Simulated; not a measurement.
Input of a run:

Contents of input.yaml:

```yaml
crystal:
  lattice:
    - [1.5561365946, 0.9075109917, 5.1016196719]
    - [-1.5561365946, 0.9075109917, 5.1016196719]
    - [0.0, -1.8150219835, 5.1016196719]
  atoms:
    - { symbol: W, position: [0.0, 0.0, 0.0] }
    - { symbol: Ta, position: [0.5, 0.5, 0.5] }
    - { symbol: C, position: [0.250933, 0.250933, 0.250933] }
    - { symbol: C, position: [0.749067, 0.749067, 0.749067] }
hamiltonian:
  xc: pbe
  pseudopotentials: { kind: paw }
kpoints:
  mp_grid: { grid: [7, 7, 7] }
scf:
  occupations: { method: fermi_dirac, width: 0.05 }
output:
  forces: true
  stress: true
  eigenvalues: true
  write_density: true
  write_potential: true
  elf: true
  volumetric_format: npy
```

Potentials or basis: built-in PAW.

Launch:

```bash
$ dft run input.yaml --threads 2 --pin off --max-ram 5632MiB --backend cpu --events-out ev --progress --plain --runs-dir out
```

Problem. Estimate the pressure.

Solution. 1.0 GPa.

Problem. Estimate the band gap on the k mesh.

Solution. None (metal or under the smearing width).

Problem. Estimate the largest force.

Solution. 0.031 eV/Å.

Forces on the atoms (eV/Å):
```
W    0.000  0.000  0.000
Ta   0.000  0.000  0.000
C    0.000 -0.006  0.030
C    0.000  0.006 -0.030
```

Caveat: the pressure holds a Pulay correction of +0.3 GPa for the finite cutoff. Spin-orbit coupling is left out, which matters for the levels of Ta, W.

The PBE single point behind this (4 atoms in its input) took 1.9 s on 2 threads of Intel Xeon 6975P-C (Granite Rapids), with a peak memory of 0.45 GiB. The host was shared, and the program was a development build.
